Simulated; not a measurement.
# WSeS: a single-point run

Aim: a sound single-point run of WSeS. The structure is shown as the input types it.

Program: an electronic-structure code. Level of theory: density functional or hybrid calculation with the settings of its input, plane waves (as first typed). These are calculated values, not measurements.

## 1. Starting point

It takes space group P-3m1 (No. 164, trigonal). The conventional cell has a = 3.233 Å, b = 3.233 Å, c = 12.828 Å, α = 90.00°, β = 90.00°, γ = 120.00°. Around W (site symmetry 3m) lie 3 S at 2.41 Å and 3 Se at 2.52 Å. Se (site symmetry 3m) is surrounded by 3 W at 2.52 Å. Around S (site symmetry 3m) lie 3 W at 2.41 Å.

Coordinates:

```xyz
6
Lattice="3.2334 0.0000 0.0000 -1.6167 2.8002 0.0000 0.0000 0.0000 12.8276" Properties=species:S:1:pos:R:3 pbc="T T T"
W     0.0000    1.8668    3.3323
W     1.6167    0.9334    9.4952
Se    0.0000    1.8668   11.1938
Se    1.6167    0.9334    1.6338
S     1.6167    0.9334    4.8622
S     0.0000    1.8668    7.9653
```

## 2. Input and run

The input, input.yaml:

```yaml
crystal:
  lattice:
    - [3.233431266, 0.0, 0.0]
    - [-1.616715633, 2.8002336177, 0.0]
    - [0.0, 0.0, 12.8275820209]
  atoms:
    - { symbol: W, position: [0.3333333333, 0.6666666667, 0.2597789725] }
    - { symbol: W, position: [0.6666666667, 0.3333333333, 0.7402210275] }
    - { symbol: Se, position: [0.3333333333, 0.6666666667, 0.872637084] }
    - { symbol: Se, position: [0.6666666667, 0.3333333333, 0.127362916] }
    - { symbol: S, position: [0.6666666667, 0.3333333333, 0.3790457416] }
    - { symbol: S, position: [0.3333333333, 0.6666666667, 0.6209542584] }
kpoints:
  mp_grid: { grid: [6, 6, 2] }
hamiltonian:
  xc: r2scan
scf:
  occupations: { method: fixed }
  n_extra_bands: 5
  max_iter: 95
output:
  forces: true
  stress: true
  eigenvalues: true
basis:
  ecutwfc: 120
```

The run is started by

```sh
dft run input.yaml --threads 4 --pin off --max-ram 4608MiB --backend cpu --events-out ev --progress --plain --runs-dir out
```

**Question.** How will this run end, and is anything wrong with its input?

The program finished normally, with warnings (cutoff below recommended). It gives a largest force of 2.9 eV/Å, which is large; a structure far from rest gives such values too, whatever the setting.

Look at the input: basis.ecutwfc is 120. With so few plane waves the basis is incomplete by a wide margin. The potentials' recommended cutoff is 500 eV.

The test: delete basis.ecutwfc (the default then holds).

Run times: of two timed runs behind this (inputs of 6 atoms), the shorter took 1.5 s of wall time and the longer 7 s, on 4 threads of Arm Neoverse N1. For example: r2SCAN single point, 7 s. The hosts were shared with other jobs. The program was a development build.
